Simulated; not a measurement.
Runs of the program on TiOs. It takes space group Pm-3m (No. 221, cubic). The conventional cell has a = 3.080 Å, b = 3.080 Å, c = 3.080 Å, α = 90.00°, β = 90.00°, γ = 90.00°. Around Os (site symmetry m-3m) lie 8 Ti at 2.67 Å. Ti (site symmetry m-3m) has 8 Os at 2.67 Å as nearest neighbours.

```csv
level,U,hubbard projectors,double counting,gap on the mesh (eV),pressure (GPa)
PBE+U,"Os d U = 8 eV, Ti d U = 8 eV",ortho-atomic (the default),fll (the default),0.18,19.1
PBE+U,"Os d U = 6 eV, Ti d U = 6 eV",ortho-atomic (the default),fll (the default),none,14.4
PBE+U,"Os d U = 3 eV, Ti d U = 3 eV",ortho-atomic (the default),fll (the default),none,(b)
PBE+U,"Os d U = 2 eV, Ti d U = 2 eV",ortho-atomic (the default),fll (the default),none,6.6
PBE,-,-,-,none,(a)
```

Alike in all rows: task density of states; potentials or basis built-in PAW; no spin polarisation; cell as given; k mesh 9 × 9 × 9; cutoff (eV) 420; smearing fermi-dirac 0.05 eV.

Q: Estimate the missing entries.

A: (a) 3.7; (b) 8.3.

Caveats: the density of states is complete only up to the lowest level of the last band computed; the U is typed as a test and isn't derived for this compound (some runs); U without spin polarisation on a metal has little footing (some runs); odd divisions of the mesh miss points on the zone boundary, where band edges often lie, so the gap on the mesh can be too wide (some runs); spin-orbit coupling is left out, which moves the levels of the heavy elements (some runs).

A k mesh can miss the band edges, and the runs leave out spin-orbit coupling on Os.

A gap of «none» marks a metal or a gap under the smearing width.

Run times: 5 timed runs behind this (inputs of 2 atoms) took 2.7 to 5.3 s of wall time each (median 4.7 s), on 2 threads of AMD EPYC 7R43 (Zen 3). Launch command: `dft run input.yaml --threads 2 --pin off --max-ram 5632MiB --backend cpu --events-out ev --progress --plain --runs-dir out`. The hosts were shared, and the program was a development build.
